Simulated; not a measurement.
# Elastic constants of InGaN2 at 5 GPa (stress–strain coefficients): input and output

The calculation used DFT PBE, scalar-relativistic, plane waves, PAW.

Launched with:
```bash
dft run input.yaml --threads 1 --pin off --max-ram 3072MiB --backend cpu --events-out ev --progress --plain --runs-dir out
```

Input (bare energies are in eV):
```yaml
crystal:
  lattice:
    - [3.3558251365, 0.0, 0.0]
    - [-1.6779125682, 2.9062298188, 0.0]
    - [0.0, 0.0, 5.5080123017]
  atoms:
    - { symbol: In, position: [0.0, 0.0, 0.9967227396] }
    - { symbol: Ga, position: [0.6666666667, 0.3333333333, 0.4961169648] }
    - { symbol: "N", position: [0.6666666667, 0.3333333333, 0.1462704123] }
    - { symbol: "N", position: [0.0, 0.0, 0.6024888833] }
basis:
  ecutwfc: 420
kpoints:
  mp_grid: { grid: [12, 12, 8] }
hamiltonian:
  xc: pbe
scf:
  occupations: { method: fixed }
output:
  forces: true
  stress: true
  eigenvalues: true
  polarization: {}
elastic:
  mode: relaxed_ion
  stencil: two_point
```

From the output:
```
--- Elastic constants: 3 strain directions × 2 members + reference (group order 6) ---
  dense FFT box of the reference and of every strained cell: 24×24×40
  strains applied: 11, 33, 23; error gains: componentwise 1.00 (the most a stress slope's error grows in a printed constant), spectral 1.41 (1 for all six strains in a standard setting)
  reference relaxed by the batch: 4 steps; max|allowed force component| 3.41e-4 eV/Å at the deck's positions, 2.06e-5 at the last accepted step, 2.07e-5 by the solve of record
  largest displacement 1.3e-5 Å; the constants are those of the deck's cell at these positions:
  atoms:
    - { symbol: In, position: [-3.7007434155248937e-17, -3.313450866425249e-35, 0.9967244471317959] }
    - { symbol: Ga, position: [0.6666666666666666, 0.3333333333333333, 0.4961183377342569] }
    - { symbol: N, position: [0.6666666666666666, 0.3333333333333333, 0.14626800920727792] }
    - { symbol: N, position: [-3.7007434155248937e-17, 1.6567254350062864e-34, 0.6024882059266693] }
  C = ∂σ_k/∂η_j (tension-positive GPa; Voigt order 11 22 33 23 13 12):
       254.587    115.174    101.489     -0.333     -0.000      0.000
       115.174    254.587    101.489      0.333      0.000      0.000
       101.419    101.419    314.031     -0.000      0.000      0.000
        -0.310      0.310      0.000     57.570     -0.000      0.000
        -0.000      0.000      0.000     -0.000     57.570     -0.310
        -0.000     -0.000     -0.000      0.000     -0.333     69.707
  reference stress σ⁰ (GPa):     -4.997     -4.997     -4.998     -0.000      0.000      0.000
  C* (energy form; C + prestress term) asymmetry max|C*_kj − C*_jk| = 7.162e-2 GPa — a small one proves nothing (zero by symmetry where the batch's group is 432, −43m or m−3m); a large one is finite-difference/SCF noise where every solve ...
  moduli (Voigt/Reuss/Hill, GPa): K = 162.15/161.37/161.76   G = 70.64/67.92/69.28   E = 181.88   ν = 0.313
  mechanically stable: yes (min eigenvalue of sym C = 57.56 GPa)
  e, the proper piezoelectric tensor (elastic.mode: relaxed_ion; C/m²; rows x y z; Voigt order 11 22 33 23 13 12):
       0.00000   -0.00000    0.00000   -0.00000    0.44066    0.53103
       0.53103   -0.53103   -0.00000    0.44066   -0.00000   -0.00000
       0.44217    0.44217   -0.82964    0.00000   -0.00000    0.00000
  ±, each entry's uncertainty from the finite density of the strings (C/m²), an estimate: the size of the correction for it that the entry includes:
       0.00000    0.00000    0.00000    0.00000    0.00081    0.00222
       0.00222    0.00222    0.00000    0.00081    0.00000    0.00000
       0.00210    0.00210    0.00191    0.00000    0.00000    0.00000
  the group's symmetry takes up to 1.9e-4 C/m² out of the measured responses: error of the strings' finite density and of the mesh across them, as far as it breaks the symmetry (raise kpoints.mp_grid and any string_points); the largest step ...
  strain η (Voigt 11):  stress-route row diagonal C_11 = 254.59 GPa, energy-path curvature d²(F+E_count+ΔE)/dδ²/Ω₀ = 254.54 GPa
         δ    σ_11 (GPa) F (eV) n_scf n_hpsi n_pw
    -2.000e-3      -5.5078      -10149.2094511      10  132693   1099   relax 6 steps, max|allowed force component| 3.20e-6 eV/Å
     2.000e-3      -4.4895      -10149.2161276      10  135207   1099   relax 6 steps, max|allowed force component| 3.54e-6 eV/Å
  strain η (Voigt 33):  stress-route row diagonal C_33 = 314.03 GPa, energy-path curvature d²(F+E_count+ΔE)/dδ²/Ω₀ = 313.96 GPa
         δ    σ_33 (GPa) F (eV) n_scf n_hpsi n_pw
    -2.000e-3      -5.6277      -10149.2094307      10   54530   1087   relax 6 steps, max|allowed force component| 2.74e-5 eV/Å
     2.000e-3      -4.3716      -10149.2160698      10   55242   1099   relax 6 steps, max|allowed force component| 2.10e-5 eV/Å
  strain η (Voigt 23):  stress-route row diagonal C_44 = 57.57 GPa, energy-path curvature d²(F+E_count+ΔE)/dδ²/Ω₀ = 60.17 GPa
         δ    σ_23 (GPa) F (eV) n_scf n_hpsi n_pw
    -2.000e-3      -0.1151      -10149.2129167      10  133406   1099   relax 5 steps, max|allowed force component| 2.96e-5 eV/Å
     2.000e-3       0.1152      -10149.2129189      10  134928   1099   relax 5 steps, max|allowed force component| 2.89e-5 eV/Å
--- Formal polarisation (Berry phase): one branch of a lattice of values; only differences between neighbouring runs are physical ---
  axis mesh electronic ionic p = total spread (rad) least overlap resolved gap  δp at fixed H ≤   (phases in cycles; p mod 1; gap in eV; gap and δp judge the states as solved, not the mesh's step, its ...
  b1    12×12×8         0.00000000    12.00000000    12.00000000      0.055333         0.8059        0.3377           1.1e-5
  b2    12×12×8         0.00000000     6.00000000     6.00000000      0.055333         0.8059        0.3377           1.1e-5
  b3    12×12×8        -0.91224830    23.15073728    22.23848898      0.383618         0.8395        0.3377           8.7e-6
  quantum along a1:   0.06247052 e/Å² =   100.088813 µC/cm²
  quantum along a2:   0.06247052 e/Å² =   100.088813 µC/cm²
  quantum along a3:   0.10253467 e/Å² =   164.278647 µC/cm²
  P = (  0.56223471,   0.32460636,   2.28021605) e/Å² = (  900.799315,   520.076727,  3653.308874) µC/cm²  (mod the quanta)
```

The run took 11 min on 1 thread of Intel(R) Xeon(R) 6975P-C (Granite Rapids), with other jobs on the host, peak memory 0.92 GiB.

Other phases may be more stable at this pressure. The bands were filled as in an insulator; under compression the gap may have closed between mesh points.